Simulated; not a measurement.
**B₂W, one structure, two calculations**

Cell: a structure deposited in the COD whose atoms were relaxed with PBE, the cell held.

Space group P6_3/mmc (No. 194); a = 2.9831, c = 13.8790 Å, γ = 120.00°.

```
site  Wyckoff  site symmetry       x       y       z
  B1       4f            3m.  0.3333  0.6667  0.9769
  B5       2d           -6m2  0.3333  0.6667  0.7500
  B7       2b           -6m2  0.0000  0.0000  0.2500
   W       4f            3m.  0.3333  0.6667  0.1353
```

One atom of each set is listed.

First run. Method: Kohn–Sham DFT, PBE, plane waves and PAW, scalar-relativistic, 420 eV cutoff, Γ-centred 13×13×3 k-points, Fermi–Dirac smearing 0.05 eV.

```tsv
site	V_zz (10²¹ V/m²)	η
B1	-0.70	0.00
B5	0.19	0.00
B7	0.032	0.00
W	-10.02	0.00
```

Second run. The same atoms and settings, except that the functional is r2SCAN and the cutoff is 500 eV.

Question: What does the second run give?

Answer: 

```tsv
site	V_zz	η	change of V_zz
B1	-0.71	0.00	-0.01
B5	0.20	0.00	+0.01
B7	0.050	0.00	+0.02
W	-10.14	0.00	-0.12
```

The largest change of V_zz is on W, from -10.02 to -10.14. In per cent, |V_zz| changes by +1 on W (all sites that start above 2).

The run finds no gap above 0.1 eV (a metal, or nearly one), so the gradients can move by 10 % or more with the k-mesh. Without spin–orbit coupling the gradients at and beside W can be off by some per cent, at some sites by more.
For the first run: At this cell the PBE pressure is 12 GPa, so with PBE the cell would grow if it were relaxed. The entry's cell may itself be off.
For the second run: At this cell the r2SCAN pressure is 9 GPa, so with r2SCAN the cell would grow if it were relaxed.

Time and hardware: of two timed runs behind this (inputs of 12 atoms), the shorter took 38 s of wall time and the longer 55 s, on one thread of Arm Neoverse V1. Launch command: `dft run input.yaml --threads 1 --pin off --max-ram 2560MiB --backend cpu --events-out ev --progress --plain --runs-dir out`. The hosts were shared with other jobs. The program was a development build.
